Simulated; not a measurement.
# What a change of settings does to a run on TaRu

The cell is COD entry 1523017, as deposited and not checked against the literature; nothing was relaxed.

First run: DFT, r2SCAN, PAW with the program's default frozen-core files, scalar-relativistic.

Command: `dft run input.yaml --threads 1 --pin off --max-ram 2048MiB --backend cpu --events-out ev --progress --plain --runs-dir out` The run took 15 s on 1 thread of AMD EPYC 7R43 64-Core Processor (Zen 3), on a shared host, peak memory 0.54 GiB.

```yaml
crystal:
  lattice:
    - [3.053, 0.0, 0.0]
    - [0.0, 3.053, 0.0]
    - [0.0, 0.0, 3.389]
  atoms:
    - { symbol: Ta, position: [0.5, 0.5, 0.5] }
    - { symbol: Ru, position: [0.0, 0.0, 0.0] }
kpoints:
  mp_grid: { grid: [11, 11, 10] }
  band_path:
    path:
      - [0.0, 0.0, 0.0]
      - [0.0, 0.5, 0.0]
      - [0.5, 0.5, 0.0]
      - [0.0, 0.0, 0.0]
      - [0.0, 0.0, 0.5]
      - [0.0, 0.5, 0.5]
      - [0.5, 0.5, 0.5]
      - [0.0, 0.0, 0.5]
      - [0.0, 0.5, 0.0]
    npoints: 5
scf:
  occupations: { method: fermi_dirac, width: 0.05 }
hamiltonian:
  xc: r2scan
  pseudopotentials: { kind: paw }
output:
  forces: true
  stress: true
  eigenvalues: true
  efg: { contact_densities: true }
```

Result: converged; pressure -1.09 GPa; 7 SCF iterations.

Spin polarisation is left out, and whether a magnetic state lies lower isn't shown here.

No spin–orbit coupling, which matters for the heavy atoms here.

The input is then changed:

```diff
@@ -23,4 +23,5 @@
 scf:
   occupations: { method: fermi_dirac, width: 0.05 }
+  initial_density: { chi_scale: 0.0 }
 hamiltonian:
   xc: r2scan
@@ -31,3 +32,5 @@
   eigenvalues: true
   efg: { contact_densities: true }
+basis:
+  ecutwfc: "700 eV"
```

**Question.** What does the second run give?

**Answer.** It converged; energy at zero smearing -2.9 meV/atom from the first run; pressure -1.08 GPa; 8 SCF iterations.

The results part of its log:

```
SCF 1 converged in 8 iterations: F = -15835.736231 eV  dr2 = 6.21e-8
  greatest PAW one-centre occupation: 0.998 electrons in one spin orbital (limit 2), on the Ta atom at site 0 (counted from 0), in its partial waves of l = 0
NSCF: frozen V_eff on 41 k-points
SCF converged after 8 iterations
Free energy (F): -15835.736231 eV
Harris-Foulkes:  -15835.736231 eV  (|F-HF|=3.41e-8)
Internal energy: -15835.717880 eV  (E = F + TS)
E sigma→0 (E₀):  -15835.727056 eV
Entropy (-TS):   -0.018350 eV (-9.175 meV/atom)
Fermi energy:    21.395676 eV
--- Per-component energies (eV) ---
  E_band       = -200.495394
  E_kinetic    = 881.008568
  E_local      = -1922.103649  (includes V_loc(G=0)·N_el)
  E_nonlocal   = 357.114603
  E_hartree    = 645.834642
  E_xc         = -388.980609
  E_vxc        = -489.433304  (∫ρ·V_xc dr)
  E_paw        = -11901.810097  (= ΣΔE_a)
  E_vpaw       = -348.803284  (= ΣTr[D̂ρ^β])
  E_aug_tail   = 0.000035  (compensation charges beyond the density's cutoff)
  E_vtau       = 30.045285  (kinetic-family band-sum trace: ∫τ·v_τ [+ j·A + Jᵃ·Aᵃ] dr)
  E_ewald      = -3505.714138
  E_core_change = -1.067236  (= ΣΔE_core)
  E_smearing   = -0.018350  (= −TS)
  E_closure    = 0.000000  (closes the sum)
  Σ components = -15835.736231   (vs F -15835.736231, Δ=0.00e0)
--- Forces (eV/Å), atoms counted from 1 ---
  atom   1  Ta     0.00000000    -0.00000000     0.00000000
  atom   2  Ru    -0.00000000    -0.00000000     0.00000000
  max |Σ_I F_I| component: 3.55e-30 eV/Å
--- Stress (GPa, compression-positive) ---
       -1.351919       0.000000       0.000000
        0.000000      -1.351919       0.000000
        0.000000       0.000000      -0.543802
  P = ⅓ Tr σ = -1.0825 GPa (-10.825 kbar)
--- PAW observables at the nuclei: V_zz in 10²¹ V/m², potentials from the cell's mean, atoms counted from 1 ---
  atom   1  Ta V_zz =    +2.127230   η = 0.0000   by run symmetry: allowed
            electrostatic potential = -14501.312509 V   contact ρ = 8150797.850102 e/Å³
  atom   2  Ru V_zz =    +1.960143   η = 0.0000   by run symmetry: allowed
            electrostatic potential = -6805.189752 V   contact ρ = 718999.369112 e/Å³
--- Band table (eV; the first three rows and the last of 126) ---
  k-point 0: bands = ["-53.7826", "-48.9761", "-22.9947", "-22.9539", "-22.9539", "-14.7322", "-14.5877", "-14.5877", "12.2575", "15.2588", "15.4953", "18.8661", "18.8661", "19.7324", "21.9199", "23.3252", "25.8954", "25.9475", "25.9475"]
  k-point 1: bands = ["-53.7820", "-48.9760", "-22.9984", "-22.9527", "-22.9527", "-14.7526", "-14.5889", "-14.5889", "12.4598", "15.3947", "15.5971", "18.8942", "18.8942", "19.7854", "21.6750", "23.2915", "25.4019", "25.4019", "25.7811"]
  k-point 2: bands = ["-53.7806", "-48.9758", "-23.0080", "-22.9496", "-22.9496", "-14.8056", "-14.5920", "-14.5920", "13.0415", "15.7556", "15.8971", "18.9822", "18.9822", "19.9322", "21.0234", "23.1102", "24.3238", "24.3238", "25.4777"]
  k-point 125: bands = ["-53.7508", "-48.9275", "-23.0965", "-23.0954", "-23.0042", "-15.0050", "-15.0029", "-14.8437", "17.1964", "17.5003", "17.6692", "18.1947", "18.5982", "18.6088", "21.0469", "21.8476", "25.3786", "26.4586", "29.6535"]
```
